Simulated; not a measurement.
**TiAg under changes of volume**

One of the cells (17.144 Å³/atom); the others are scaled copies at fixed shape and fractional positions:

```
CELL_PARAMETERS angstrom
2.90381 0.00000 0.00000
0.00000 2.90381 0.00000
0.00000 0.00000 8.13270
ATOMIC_POSITIONS crystal
Ag 0.50000 0.00000 0.62675
Ag 0.00000 0.50000 0.37325
Ti 0.50000 0.00000 0.11651
Ti 0.00000 0.50000 0.88349
```

The cell comes from a database or a generator and needn't be the stable form of this composition.

- Program: an electronic-structure code
- Functional: PBE
- Potentials or basis: built-in PAW
- Cutoff: 420 eV (not typed: the program's choice for these potentials)
- k mesh: 9 × 9 × 4
- Occupations: fermi-dirac, width 0.05 eV
- Spin: no spin polarisation

```csv
volume (Å³/atom),energy over the lowest point (meV/atom),pressure (GPa),largest force (eV/Å)
16.115,?,?,?
16.458,21.30,7.3,0.105
16.801,8.78,4.5,0.130
17.144,1.87,2.0,0.176
17.487,0.00,-0.2,0.221
17.830,2.63,-2.2,0.264
18.173,9.28,-4.0,0.307
```

Problem. What does the run at 16.115 Å³/atom give?

Solution. Energy over the lowest point 40.12 meV/atom; pressure 10.4 GPa; largest force 0.107 eV/Å.

Worked out: A Birch-Murnaghan fit of order 3 (a polynomial in V^(-2/3)) to the other rows has its minimum at 17.45 Å³/atom with B0 = V·E''(V) = 108 GPa and B' = 4.7 at fixed shape and positions, which overstates the stiffness. It gives 40.12 meV/atom at 16.115 Å³/atom, against the run's 40.12, and -dE/dV = 10.4 GPa, against 10.4.

Energies are extrapolated to zero smearing.

Run times: 7 timed runs behind this (PBE single point; inputs of 4 atoms) took 2.6 to 2.9 s of wall time each (median 2.8 s), on 2 threads of Arm Neoverse V1. Launch command: `dft run input.yaml --threads 2 --pin off --max-ram 5120MiB --backend cpu --events-out ev --progress --plain --runs-dir out`. The hosts were shared, and the program was a development build.
